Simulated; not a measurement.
# YbSe: single point with PBEsol

YbSe:

```xyz
2
Lattice="0.0000 2.9335 2.9335 2.9335 0.0000 2.9335 2.9335 2.9335 0.0000" Properties=species:S:1:pos:R:3 pbc="T T T"
Yb    0.0000    0.0000    0.0000
Se    2.9335    2.9335    2.9335
```

| Item | Value |
| --- | --- |
| Program | unnamed code |
| Task | single point |
| Functional | PBEsol |
| Potentials or basis | built-in PAW |
| Cutoff | 420 eV (not typed: the program's choice for these potentials) |
| k mesh | 7 × 7 × 7 |
| Occupations | fermi-dirac, width 0.05 eV |
| Spin | collinear spin, ferromagnetic start |
| Starting moments | [0.2, 0.0] μB |
| Fixed moment | 0.2 μB |

| Quantity | Value |
| --- | --- |
| Pressure | -3.8 GPa |
| Net moment | 0.20 μB per cell |
| Absolute moment | 0.20 μB per cell |
| Site moments | Yb +0.15; Se +0.00 μB |

It took 2.5 s on 2 threads of Arm Neoverse V2 (shared host), peak memory 0.35 GiB.

Caveat: the total moment is fixed, so each spin has its own Fermi level; the PAW data sets come from PBE, with cores solved anew for the run's functional, which leaves a small shift of forces and pressure; the thresholds are loose for stress. The state reached can hang on the start; a lower one may exist.
